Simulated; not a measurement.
## NbN: do energies and stresses tell the same story?

The calculation used DFT r2SCAN, scalar-relativistic, plane waves, PAW.

Cutoff 500 eV; k points 18×18×14 on the computed 2-atom cell (Γ-centred); Gaussian smearing, width 0.10 eV; no spin polarisation.

Relaxed cell: P-6m2, a = 2.953 Å, b = 2.953 Å, c = 2.876 Å, α = 90.00°, β = 90.00°, γ = 120.00°, 2 atoms in the primitive cell. This form isn't the usual stable structure of the compound.

Energies at zero smearing and pressures from the stress tensor, at volumes with shape and atoms relaxed:
```json
{"V (Å³/atom)": "10.209", "E − E(first) (meV/atom)": "0.00", "P (GPa)": "23.28"}
{"V (Å³/atom)": "10.535", "E − E(first) (meV/atom)": "-34.28", "P (GPa)": "10.73"}
{"V (Å³/atom)": "10.861", "E − E(first) (meV/atom)": "-44.93", "P (GPa)": "0.01"}
{"V (Å³/atom)": "11.187", "E − E(first) (meV/atom)": "-35.40", "P (GPa)": "-9.16"}
{"V (Å³/atom)": "11.512", "E − E(first) (meV/atom)": "-8.63", "P (GPa)": "-16.97"}
```

Problem. Check P = −dE/dV between neighbouring volumes, and get the bulk modulus from the pressures alone.

Solution. With 1 eV/Å³ = 160.2 GPa:
| middle V (Å³/atom) | −ΔE/ΔV (GPa) | mean P (GPa) |
| --- | --- | --- |
| 10.372 | 16.854 | 17.002 |
| 10.698 | 5.238 | 5.367 |
| 11.024 | -4.687 | -4.575 |
| 11.350 | -13.160 | -13.064 |

The two differ by 0.15 GPa at most. The mean of two end pressures misses the average over a step by about ΔV² P″/12, up to 0.16 GPa here; with that taken off 0.02 GPa remains. Around V = 10.861 Å³/atom, the two neighbours give B = −V ΔP/ΔV = 10.861 × 19.88 / 0.652 = 331.4 GPa, against B0 = 329.9 GPa from the Birch–Murnaghan fit of the energies.

Cost: 6 runs of about 6.1 core-minutes in all, on Intel Xeon Platinum 8488C (Sapphire Rapids) (shared hosts).